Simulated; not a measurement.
**YCo2Ge2 (I4/mmm): electronic heat capacity and spin susceptibility from the density of states**

Method: DFT PBE, scalar-relativistic, plane waves, PAW.

Settings: cutoff 420 eV, Γ-centred mesh 12×12×12 on the computed 5-atom cell, Gaussian smearing of 0.10 eV; no spin polarisation.

Relaxed cell: I4/mmm, a = 3.955 Å, b = 3.955 Å, c = 10.149 Å, α = 90.00°, β = 90.00°, γ = 90.00°, 5 atoms in the primitive cell. Whether it is the stable form of this composition wasn't checked.

The density of states at the Fermi level is 3.009 states/eV in the cell of 5 atoms (1 formula unit; both spins, tetrahedra on a 18×18×18 mesh).

Question: What Sommerfeld coefficient and Pauli susceptibility does this give?

Answer: Per formula unit N(E_F) = 3.009 states/eV. γ = (π²/3) k_B² N(E_F) N_A = 2.357 mJ/(mol K²) per state/eV, so γ = 7.1 mJ/(mol K²), a mole of formula units. χ_P = μ_B² N(E_F) N_A = 3.23×10⁻⁵ emu/mol per state/eV gives 9.7×10⁻⁵ emu/mol. This is the bare band result: a measured γ of the same phase is as a rule larger by a factor 1 + λ from phonons and spin fluctuations, the spin part of χ is larger by the Stoner factor, and a measured χ also holds orbital and core terms. N(E_F) at one energy is sensitive to the mesh where the density of states has sharp peaks.

Spin polarisation was left out, and a magnetic state may lie lower.

A ferromagnetic start lost its moments in a first run, so spin was left out; other magnetic orders weren't tried.

Cost: 1 run of about 3.9 core-minutes, on Intel Xeon Platinum 8488C (Sapphire Rapids) (shared hosts).